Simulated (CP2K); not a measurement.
Crystal: CuNiAu.

```xyz
3
Lattice="2.7458 0.0000 0.0000 -1.3729 2.3780 0.0000 0.0000 0.0000 6.3410" Properties=species:S:1:pos:R:3 pbc="T T T"
Au    0.0000    1.5853    6.3274
Cu    0.0000    0.0000    2.2252
Ni    1.3729    0.7927    4.1294
```

The cell comes from a database or a generator and needn't be the stable form of this composition.

Base run:

| Quantity | Value |
| --- | --- |
| Program | CP2K 2026.2 |
| Functional | PBE |
| Potentials or basis | GTH_POTENTIALS Au GTH-PBE-q11, Cu GTH-PBE-q11, Ni GTH-PBE-q18; TZVP-MOLOPT-SR-GTH basis |
| Density cutoff | 8163 eV |
| k mesh | 11 × 11 × 4 |
| Occupations | fermi-dirac, width 0.05 eV |
| Spin | collinear spin, ferromagnetic start |
| Starting moments | [0.0, 0.6, 1.0] μB |

Its results: pressure 4.7 GPa; largest force 0.043 eV/Å.

The run is repeated on the same cell with these changes: functional from PBE to PBEsol. What comes out?

Pressure -3.0 GPa; largest force 0.045 eV/Å.

PBEsol binds more tightly than PBE, so the same cell stands under less pressure.

Caveats: the basis of atomic orbitals isn't converged, which shifts pressures, moduli and gaps; the potentials were made for another functional, which shifts forces and pressure (some runs).

Wall times with 3 atoms in the input: PBEsol single point, 11 min; PBE single point, 13 min. They ran on one thread of Arm Neoverse V2. Launch command: `OMP_NUM_THREADS=1 cp2k.psmp -i cuniau_scf.inp -o cuniau_scf.out`. The times give a sense of scale, and aren't a controlled comparison. The hosts were shared, so the times are rough.
